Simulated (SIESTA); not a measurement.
## CdO in SIESTA: convergence with Tolerance

Input of the first run (Tolerance 0.1); the others differ in this setting and in those tied to it:

File CdO.fdf:

```
SystemName                      CdO
SystemLabel                     CdO
NumberOfSpecies                 2
NumberOfAtoms                   4
%block ChemicalSpeciesLabel
  1  48 Cd
  2   8 O
%endblock ChemicalSpeciesLabel

LatticeConstant                 1.0 Ang
%block LatticeVectors
     3.6438946123     0.0000000000     0.0000000000
    -1.8219473062     3.1557053030     0.0000000000
     0.0000000000     0.0000000000     5.7284941100
%endblock LatticeVectors
AtomicCoordinatesFormat         Fractional
%block AtomicCoordinatesAndAtomicSpecies
     0.3363390000     0.6683210000     1.0072060000  1  Cd
     0.6713530000     0.3355890000     0.5058400000  1  Cd
     0.3221410000     0.6518510000     0.3846780000  2  O
     0.6525010000     0.3250610000     0.8857710000  2  O
%endblock AtomicCoordinatesAndAtomicSpecies

%block kgrid.MonkhorstPack
    6   0   0  0.0
    0   6   0  0.0
    0   0   4  0.0
%endblock kgrid.MonkhorstPack
XC.Functional                   GGA
XC.Authors                      PBE
PAO.BasisSize                   DZP
PAO.EnergyShift                 0.003 Ry
Mesh.Cutoff                     800 Ry
OccupationFunction              FD
ElectronicTemperature           0.05 eV
MaxSCFIterations                120
SCF.MustConverge                false
SCF.Mixer.Method                Pulay
SCF.Mixer.Weight                0.25
SCF.Mixer.History               8
SCF.DM.Tolerance                1.0e-01
SCF.H.Tolerance                 1.0e+00 eV
WriteForces                     true
Charge.Mulliken                 end
%block PAO.Basis
  Cd 5
  n=4 0 2
    2.625 0.000
  n=5 0 2
    7.565 0.000
  n=4 1 2
    2.973 0.000
  n=5 1 1
    7.565
  n=4 2 2
    4.575 0.000
%endblock PAO.Basis
```

Potentials or basis: PseudoDojo 0.4 standard (PBE files), DZP (energy shift 0.003 Ry; two zetas on semicore shells).

Launch:

```console
$ siesta < CdO.fdf > CdO.out 2>&1
```

The cell isn't the ideal one: atoms moved at random, drawn with an rms of 0.05 Å.

The cell comes from a database or a generator and needn't be the stable form of this composition.

Hardware: 1 thread of Intel(R) Xeon(R) Platinum 8175M CPU @ 2.50GHz (Skylake/Cascade Lake) (shared host).

| Tolerance | energy less the tightest run, at zero smearing (meV/atom) | pressure (GPa) | largest force (eV/Å) | SCF cycles | CPU time (s) | peak memory (GiB) |
| --- | --- | --- | --- | --- | --- | --- |
| 0.1 | 3.52 | 4.40 | 0.528 | 3 | 33 | 0.31 |
| 0.01 | 0.00 | 3.96 | 0.532 | 7 | 50 | 0.32 |
| 0.001 | 0.00 | 3.98 | 0.532 | 8 | 95 | 0.32 |
| 0.0001 | 0.00 | 3.98 | 0.532 | 11 | 69 | 0.32 |
| 1e-05 | 0.00 | 3.98 | 0.532 | 12 | 80 | 0.32 |
| 1e-06 | 0.00 | 3.98 | 0.532 | 14 | 77 | 0.32 |

Against the tightest run, the energy stays within 1 meV/atom from 0.01 on; the pressure stays within 0.1 GPa from 0.01 on; the largest force stays within 0.005 eV/Å from 0.1 on. The tightest run that finished is the yardstick and may itself not be fully converged.

Caveat, for the tightest run too: the basis of atomic orbitals isn't converged, which shifts pressures, moduli and gaps.
